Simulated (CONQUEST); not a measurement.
Runs of CONQUEST 1.3 on MgO2. The structure is cubic, space group Pa-3 (No. 205). Conventional cell: a = 4.829 Å, b = 4.829 Å, c = 4.829 Å, α = 90.00°, β = 90.00°, γ = 90.00°. Around Mg (site symmetry -3) lie 6 O at 2.07 Å. O (site symmetry 3) has 1 O at 1.50 Å as nearest neighbours. The cell is a database's computed one.

```csv
potentials or basis,gap on the mesh (eV),pressure (GPa),largest force (eV/Å)
"PseudoDojo NC PBE, SZP, grid cutoff 150 Ha",(a),13.9,0.75
"PseudoDojo NC PBE, SZ, grid cutoff 150 Ha",(b),17.6,3.52
"PseudoDojo NC PBE, DZ, grid cutoff 150 Ha",3.88,7.1,1.39
"PseudoDojo NC PBE, DZP, grid cutoff 150 Ha",(c),8.8,0.04
```

Alike in all rows: task single point; level PBE; no spin polarisation; cell as given; k mesh 5 × 5 × 5; smearing fermi-dirac 0.05 eV.

**Question.** Fill in the values left out.

**Answer.** (a) 3.71; (b) 3.94; (c) 3.85.

Caveats: an odd mesh through Γ misses points on the zone boundary, where band edges often lie; the basis of atomic orbitals isn't converged, which shifts pressures, moduli and gaps; the atomic basis is small (some runs); forces of over 1 eV/Å show positions far from the minimum, so gaps and moduli don't describe the material at rest (some runs); so large a pressure means that the cell lies far from this level's equilibrium, or that cutoff or potentials fall short (some runs).

Run times: 4 timed runs behind this (PBE single point) needed 31 s to 2.1 min of wall time each, on one thread of Intel Xeon 6975P-C (Granite Rapids). Launch command: `Conquest`. The hosts were shared with other jobs.
